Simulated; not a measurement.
Fe: energy less free atoms and pressure against volume per atom

Results calculated with an electronic-structure code, not measured. Periodic Kohn-Sham DFT of a crystal at fixed atoms; pressure and stress are positive in compression; the energy is the free energy less that of spherical unpolarised free atoms; site moments are those in the method's own spheres, positive along +z.

Cell of the first row (space group P6_3/mmc, No. 194):
```
cell vectors (Å)
   2.3845     0.0000     0.0000
  -1.1922     2.0650     0.0000
   0.0000     0.0000     3.7635
atoms (fractions of the cell vectors)
Fe  0.33333  0.66667  0.25000
Fe  0.66667  0.33333  0.75000
```

Settings of every row: method all-electron LAPW; functional PBE; relativity scalar; k mesh 17x17x10; filling fermi-dirac; smearing width 0.08 eV; basis error target 0.25 meV/atom; nucleus gaussian.

Atom start moment: 0 on all atoms.

Limits: the cell comes from a prototype or a list of computed structures and needn't be the stable phase.

```csv
row,volume per atom (Å³),energy less free atoms (eV/atom),pressure (GPa)
1,9.266,-8.9389,34.772
2,9.271,-8.94,34.539
3,9.463,?,?
4,9.66,-9.0031,17.945
5,9.759,-9.013,14.279
6,9.857,-9.0207,10.806
7,9.956,-9.0263,7.516
8,10.054,-9.03,4.4
9,10.251,-9.0318,-1.349
10,10.448,-9.0269,-6.507
```

Question: what energy less free atoms and pressure should row 3 give?

Worked fit of energy less free atoms. Take u = (V_r/V)^(2/3) − 1 with V_r = 9.857 Å³ an atom, which is twice the finite (Eulerian) strain; such expansions in the strain, on which the Birch-Murnaghan equation of state is built, carry the rest volume and the bulk modulus. The shown rows have u = 0.04208, 0.04171, 0.01355, 0.00668, 0, -0.00664, -0.01311, -0.02579, -0.03808. Least squares give energy less free atoms = −9.02069 + 0.9981 × u + 22.178 × u² + 6.7 × u³ eV/atom; a parabola predicts inner rows, each left out in turn, worse (root mean square 9.9e-05 against 3.8e-05 eV/atom). All shown rows lie on it to the printed digit. Its lowest point lies at u = -0.0227, or V = 10.2 Å³ an atom, and the curvature there gives the bulk modulus at fixed shape and fractions, B = (4/9)(1 + u)² E″(u)/V = 290 GPa. Letting shape and atoms relax would as a rule lower it, by much in layered, chain or molecular crystals. The withheld row has u = 0.02757, so the fit gives −9.02069 + 0.9981 × (0.02757) + 22.178 × (0.02757)² + 6.7 × (0.02757)³ = -8.9762 eV/atom.

The calculation gave -8.9762 eV/atom. The fit meets it to the printed digit.

Worked fit of pressure. Take u = (V_r/V)^(2/3) − 1 with V_r = 9.857 Å³ an atom, which is twice the finite (Eulerian) strain; such expansions in the strain, on which the Birch-Murnaghan equation of state is built, carry the rest volume and the bulk modulus. The shown rows have u = 0.04208, 0.04171, 0.01355, 0.00668, 0, -0.00664, -0.01311, -0.02579, -0.03808. Least squares give pressure = 10.8138 + 507.418 × u + 1423.27 × u² + 1155 × u³ GPa; a parabola predicts inner rows, each left out in turn, worse (root mean square 0.019 against 0.011 GPa). The rows lie off it by 0.000, 0.001, -0.009, 0.012, -0.008, 0.009, -0.004, -0.003, 0.002 (root mean square 0.0067 GPa). The pressure vanishes at u = -0.0227, or V = 10.2 Å³ an atom, and there the bulk modulus at fixed shape and fractions is B = −V dP/dV = (2/3)(1 + u) dP/du = 290 GPa. Letting shape and atoms relax would as a rule lower it, by much in layered, chain or molecular crystals. The withheld row has u = 0.02757, so the fit gives 10.8138 + 507.418 × (0.02757) + 1423.27 × (0.02757)² + 1155 × (0.02757)³ = 25.909 GPa.

The calculation gave 25.902 GPa. The fit lies 0.007 GPa (0.017 % of the column's range) above it; its largest miss of a shown row is 0.012 GPa.

Timing: 10 timed runs behind this (inputs of 2 atoms) took 57 to 67 s of wall time each (median 61 s), on one thread of Arm Neoverse V1. Launch command: `dft run input.yaml --threads 1 --pin off --max-ram 3072MiB --backend cpu --events-out ev --progress --plain --runs-dir out`. The hosts were shared, and the program was a development build.
